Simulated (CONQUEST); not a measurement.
The system is MoPt.

```
CELL_PARAMETERS angstrom
2.82147 0.00000 0.00000
0.00000 4.52709 0.00000
0.00000 0.00000 4.88694
ATOMIC_POSITIONS crystal
Pt 0.00000 0.50000 0.66667
Pt 0.50000 0.50000 0.16667
Mo 0.00000 0.00000 0.33333
Mo 0.50000 0.00000 0.83333
```

The cell comes from a database or a generator and needn't be the stable form of this composition.

* Program: CONQUEST 1.3
* Task: single point
* Functional: PBEsol
* Potentials or basis: PseudoDojo NC PBEsol, DZP, grid cutoff 120 Ha
* k mesh: 9 × 6 × 6
* Occupations: fermi-dirac, width 0.05 eV
* Spin: no spin polarisation

On this cell: pressure -8.3 GPa; largest force 0.014 eV/Å; band gap on the k mesh none (metal or under the smearing width).

The same run follows on a disturbed copy (atoms moved at random, drawn with an rms of 0.05 Å):

```xyz
4
Lattice="2.8215 0.0000 0.0000 0.0000 4.5271 0.0000 0.0000 0.0000 4.8869" Properties=species:S:1:pos:R:3 pbc="T T T"
Pt    0.0002    2.2794    3.2754
Pt    1.4109    2.2794    0.8319
Mo    1.3890    0.0595    4.0987
Mo    2.7997    0.0595    1.6553
```

Task: What does the disturbed cell give?

Result: The energy (extrapolated to zero smearing) moves by +6.1 meV/atom; pressure -8.0 GPa; largest force 0.521 eV/Å; band gap on the k mesh none (metal or under the smearing width).

Forces in eV/Å, atoms in the order of the input:
```
Pt  -0.114  0.506  0.050
Pt  -0.114  0.506  0.050
Mo   0.112 -0.490 -0.049
Mo   0.112 -0.490 -0.049
```

Stress tensor (GPa, compression positive):
```
-8.66 -0.16  0.29
-0.16 -6.81  0.05
 0.29  0.05 -8.66
```

The forces don't sum to zero, so they hold noise of the program's grid.

Caveats: the box holds several primitive cells, so bands are folded and the points are those of the box's own zone; the basis of atomic orbitals isn't converged, which shifts pressures, moduli and gaps.

Of two timed runs behind this (PBEsol single point), the shorter took 3.1 min of wall time and the longer 3.3 min, on one thread of Intel Xeon Platinum 8488C (Sapphire Rapids). Launch command: `OMP_NUM_THREADS=1 Conquest`. The hosts were shared with other jobs.
